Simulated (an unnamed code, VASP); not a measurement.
# Cross-check of LaRh between VASP and the unnamed code, part 2 of 2

Wanted: the spread between two codes on one cell, functional and k mesh. The cell is taken from a series of runs on this material, whose earlier steps may have relaxed, scaled, displaced or heated it; both programs get it as it stands.

VASP 6.6.1 and the unnamed code.

So far: Starting point; the unnamed code: relaxation of cell and atoms, r2SCAN; VASP: relaxation of cell and atoms, r2SCAN.

### 3. VASP: relaxation of cell and atoms, r2SCAN (continued)

Level of this step: r2SCAN; plane waves and PAW (La, Rh_pv) (VASP).

Numbers of over 12 decimals in the logs are rounded to 6 here.

Parts of OUTCAR (step 3):

```text
ion  position               nearest neighbor table
   1  0.861  0.139  0.750-   4 2.93   4 2.93   4 2.93   4 2.93   3 3.13   3 3.28   3 3.28
   2  0.139  0.861  0.250-   3 2.93   3 2.93   3 2.93   3 2.93   4 3.13   4 3.28   4 3.28
   3  0.588  0.412  0.750-   4 2.90   4 2.90   2 2.93   2 2.93   2 2.93   2 2.93   1 3.13   1 3.28
                             1 3.28
   4  0.412  0.588  0.250-   3 2.90   3 2.90   1 2.93   1 2.93   1 2.93   1 2.93   2 3.13   2 3.28
                             2 3.28

  LATTYP: Found a base centered orthorhombic cell.
 ALAT       =     3.9651760000
 B/A-ratio  =     2.8963491154
 C/A-ratio  =     1.0459966972

 Subroutine GETGRP returns: Found  8 space group operations
 (whereof  4 operations were pure point group operations)

The static configuration has the point symmetry C_2h.
 The point group associated with its full space group is D_2h.

 Found    155 irreducible k-points:

   k-points           NKPTS =    155   k-points in BZ     NKDIM =    155   number of bands    NBANDS=     32

   dimension x,y,z NGX =    48 NGY =   48 NGZ =   32
   dimension x,y,z NGXF=    96 NGYF=   96 NGZF=   64

   ENCUT  =  550.0 eV  40.42 Ry    6.36 a.u.  11.62 11.62  7.93*2*pi/ulx,y,z

   NELECT =      52.0000    total number of electrons

 k-points in reciprocal lattice and weights: Automatic mesh
   0.00000000  0.00000000  0.00000000       0.001
   0.10000000 -0.00000000  0.00000000       0.005
   0.20000000 -0.00000000  0.00000000       0.005
   0.30000000  0.00000000  0.00000000       0.005
   0.40000000  0.00000000  0.00000000       0.005
   0.50000000  0.00000000  0.00000000       0.003
   0.10000000  0.10000000  0.00000000       0.003
   0.20000000  0.10000000  0.00000000       0.005
   0.30000000  0.10000000  0.00000000       0.005
[...]
-0.40000000  0.40000000  0.50000000       0.003
   0.50000000  0.50000000  0.50000000       0.001

 average (electrostatic) potential at core
       1 -99.7898       2 -99.7898       3 -77.0720       4 -77.0720

 E-fermi :   9.3453

 k-point     1 :       0.0000    0.0000    0.0000
  band No.  band energies     occupation
    ...
     22       7.0591      2.00000
     23       8.0827      2.00000
     24       8.0997      2.00000
     25       8.2021      2.00000
     26       8.7393      2.00000
     27      11.2689      0.00000
     28      11.3135      0.00000
     29      11.8755      0.00000
     30      11.9102      0.00000
     31      12.1054      0.00000
    ...

 k-point     2 :       0.1000   -0.0000    0.0000
  band No.  band energies     occupation
    ...
     22       7.1271      2.00000
     23       8.0776      2.00000
     24       8.1339      2.00000
     25       8.2468      2.00000
     26       8.7070      2.00000
     27      10.7059      0.00000
     28      11.2053      0.00000
     29      11.9028      0.00000
     30      12.1196      0.00000
     31      12.1467      0.00000
    ...

 k-point     3 :       0.2000   -0.0000    0.0000
  band No.  band energies     occupation
    ...
     22       7.3126      2.00000
     23       7.9815      2.00000
     24       8.2160      2.00000
     25       8.5024      2.00000
     26       8.6153      2.00000
     27       9.9330      0.00000
     28      11.0505      0.00000
     29      11.8366      0.00000
     30      12.0030      0.00000
     31      12.1018      0.00000
    ...

  Total       -0.0054381      0.0008220     -0.0054137      0.0000000      0.0000000      0.0000000
  in kB       -0.0921975      0.0139360     -0.0917841      0.0000000      0.0000000      0.0000000
  external PRESSURE =      -0.0566819 kB  Pullay stress =       0.0000000 kB

  energy-cutoff  :      550.00
  volume of cell :       94.50
      direct lattice vectors                 reciprocal lattice vectors
     1.988774652 -5.748731554 -0.000000000     0.251411089 -0.086975709  0.000000000
     1.988774652  5.748731554  0.000000000     0.251411089  0.086975709 -0.000000000
     0.000000000  0.000000000  4.132886704     0.000000000 -0.000000000  0.241961629

 POSITION                                       TOTAL-FORCE (eV/Angst)
 -----------------------------------------------------------------------------------
      1.98877     -4.15598      3.09967         0.000000     -0.002912     -0.000000
      1.98877      4.15598      1.03322         0.000000      0.002912      0.000000
      1.98877     -1.01463      3.09967         0.000000      0.001354      0.000000
      1.98877      1.01463      1.03322         0.000000     -0.001354     -0.000000
 -----------------------------------------------------------------------------------
    total drift:                                0.000000     -0.000000     -0.000000

  FREE ENERGIE OF THE ION-ELECTRON SYSTEM (eV)
  ---------------------------------------------------
  free  energy   TOTEN  =      -110.8980805842 eV

  energy  without entropy=     -110.8910464534  energy(sigma->0) =     -110.89456352

 reached required accuracy - stopping structural energy minimisation

 total charge
# of ion       s       p       d       f       tot
--------------------------------------------------
    1        2.039   5.605   0.828   0.178   8.650
    2        2.039   5.605   0.828   0.178   8.650
    3        0.473   6.102   7.395   0.000  13.970
    4        0.473   6.102   7.395   0.000  13.970
--------------------------------------------------
tot          5.024  23.414  16.446   0.355  45.240

[... 3 further parts left out ...]
```

The run keeps the 8 symmetry operations of its start, so it cannot find a distortion of lower symmetry.

### 4. Differences

Known differences besides the potentials themselves: VASP keeps PBE cores, the unnamed code makes them for the functional; the data sets hold 56 valence electrons in the unnamed code (on its default PAW (the set named soft_2) files) and 52 in VASP; the cutoff is 520 eV in the unnamed code and 550 eV in VASP; the unnamed code adds a Pulay correction to the stress that steers its cell, VASP none. Total energies have different zeros and are not compared.

The two programs side by side:

```csv
quantity,unnamed code,VASP,difference
volume (Å³),94.48,94.50,-0.02 %
"edge a after relaxation, in the typed setting (Å)",6.093,6.083,+0.16 %
"edge c after relaxation, in the typed setting (Å)",4.124,4.133,-0.21 %
```

### 5. Results

```json
{
  "difference in edge c after relaxation, in the typed setting (relaxation of cell and atoms, r2SCAN)": "-0.21 %"
}
```

What this shows: The difference in edge c after relaxation, in the typed setting is -0.21 % (relaxation of cell and atoms, r2SCAN), within the 1.2 % picked in this series as the mark of a large difference, as far as the stopping tolerances let one tell. The data sets hold unlike numbers of valence electrons (56 in the unnamed code and 52 in VASP), so part of the differences may come from the potentials. Such differences can come from data sets, numerical settings and the points named under the comparisons, not from the functional's error against experiment.

Run times and hardware (cell relaxation, r2SCAN, LaRh, 4 atoms, k-mesh 10×10×8), on shared hosts:

| program | cutoff | hardware | wall time |
| --- | --- | --- | --- |
| VASP | 550 eV | 2 MPI ranks of Intel Xeon Platinum 8375C at 2.90GHz (Ice Lake) | not given |
| unnamed code | 520 eV | 4 threads of Arm Neoverse V1 | 2.5 min |

[Lines on the potential files, build, host, timing and source positions are cut from VASP's logs without a mark.]

[Logs are printed without paths, hosts, clocks, repeated set-up lines and the standing remarks that a program may print on its own settings, such as how far it seeks lower states.]

[Hosts, paths, dates, database ids (printed as entryN), source tags and the programs' standing remarks are cut or masked in the printed files.]

[VASP runs that did not converge can be left out without a line of their own.]
